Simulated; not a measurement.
Set up this calculation, as the native input.

```yaml
Task: single point
Functional: PBE
Potentials_or_basis: built-in PAW
Cutoff: "420 eV (not typed: the program's choice for these potentials)"
k_mesh: 8 × 8 × 4
Occupations: fermi-dirac, width 0.05 eV
Spin: no spin polarisation
```

The system is GaP.

```xyz
4
Lattice="3.8417 0.0000 0.0000 -1.9209 3.3270 0.0000 0.0000 0.0000 6.3329" Properties=species:S:1:pos:R:3 pbc="T T T"
Ga    0.0000    2.2180    0.0003
Ga    1.9209    1.1090    3.1668
P     0.0000    2.2180    2.3682
P     1.9209    1.1090    5.5346
```

Measurements of this composition are mostly on another form, of space group No. 216.

The input as run:

input.yaml

```yaml
crystal:
  lattice:
    - [3.8417188846, 0.0, 0.0]
    - [-1.9208594423, 3.3270261483, 0.0]
    - [0.0, 0.0, 6.33293273]
  atoms:
    - { symbol: Ga, position: [0.3333333333, 0.6666666667, 5.449e-05] }
    - { symbol: Ga, position: [0.6666666667, 0.3333333333, 0.50005449] }
    - { symbol: P, position: [0.3333333333, 0.6666666667, 0.37394551] }
    - { symbol: P, position: [0.6666666667, 0.3333333333, 0.87394551] }
hamiltonian:
  xc: pbe
  pseudopotentials: { kind: paw }
kpoints:
  mp_grid: { grid: [8, 8, 4] }
scf:
  occupations: { method: fermi_dirac, width: 0.05 }
output:
  forces: true
  stress: true
  eigenvalues: true
  write_density: true
  write_potential: true
  elf: true
  volumetric_format: npy
```

Potentials or basis: built-in PAW.

Run with:

```bash
$ dft run input.yaml --threads 2 --pin off --max-ram 5120MiB --backend cpu --events-out ev --progress --plain --runs-dir out
```

It gave:

```
Pressure               : 2.5 GPa
Largest force          : 0.003 eV/Å
Band gap on the k mesh : 1.37 eV, direct
```

It took 3.3 s on 2 threads of Intel(R) Xeon(R) Processor @ 2.70GHz (shared host), peak memory 0.37 GiB.
